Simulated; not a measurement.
## CaZn2Sb2 (P-3m1), an elastic constant from a strain scan

All numbers below come from an electronic-structure code, DFT PBE, scalar-relativistic, plane waves, PAW. Settings: plane waves to 420 eV, k-mesh 12×12×8 (Γ-centred), Gaussian smearing 0.15 eV. No spin polarisation. Energies are free energies at this smearing, counted from the undisturbed cell; pressure is positive in compression.

The undisturbed cell (relaxed at this level; it needn't be the usual structure):

```xyz
5
Lattice="4.4911 0.0000 0.0000 -2.2455 3.8894 0.0000 0.0000 0.0000 7.4744" Properties=species:S:1:pos:R:3 pbc="T T T"
Ca    0.0000    0.0000    0.0000
Zn    0.0000    2.5929    4.7329
Zn    2.2455    1.2965    2.7415
Sb    0.0000    2.5929    1.9216
Sb    2.2455    1.2965    5.5529
```

The cell is strained by ε times the Voigt pattern (0, 0, 1, 0, 0, 0) (xx, yy, zz, yz, xz, xy; engineering shear) with fractional coordinates fixed. The cell holds 5 atoms in V0 = 130.56 Å³. The stress column is τ = (1/V0) dE/dε, got from the stress tensor σ (compression positive) at each point as −det(1 + εP) σ : P(1 + εP)⁻¹, with P the pattern as a tensor.

| ε | ΔE (meV/atom) | τ (GPa) |
| --- | --- | --- |
| -0.0400 | 12.744 | -4.073 |
| -0.0300 | 7.040 | -2.943 |
| -0.0200 | 3.103 | -1.901 |
| 0.0000 | 0.000 | -0.054 |
| 0.0100 | 0.584 | 0.760 |
| 0.0300 | 5.476 | 2.204 |
| 0.0400 | ? | ? |

Q: Which combination of elastic constants does this scan measure, and how large is it?

A: For small ε, τ = τ0 + Kε with K = pᵀCp, which for this pattern is C33 in the Cartesian frame shown. The parabola through τ at ε = -0.0200, 0 and 0.0100 has slope K = 85 GPa at zero. The energies per cell, E = NΔE, of the same two points give K = 2[E(ε₊)/ε₊ − E(ε₋)/ε₋]/[(ε₊ − ε₋)V0] = 87 GPa, in agreement. These are clamped-ion values.

Q: Predict the withheld row at ε = 0.0400 from the harmonic law, and compare.

A: ΔE = V0(τ0 ε + Kε²/2)/N = 10.740 meV/atom and τ = 3.35 GPa. The calculation gives 9.599 meV/atom and 2.85 GPa: the energy lies 11 % below the harmonic value, as bonds soften when stretched.

Forces appear on the atoms along this scan, and letting them relax would lower the energy and soften the response. In a metal these slopes depend on the k mesh and the smearing.

Time and hardware: 7 of the runs behind this (PBE single point; inputs of 5 atoms) took 31 to 37 s of wall time each (median 35 s), on one thread (processor not recorded). The program was a development build.
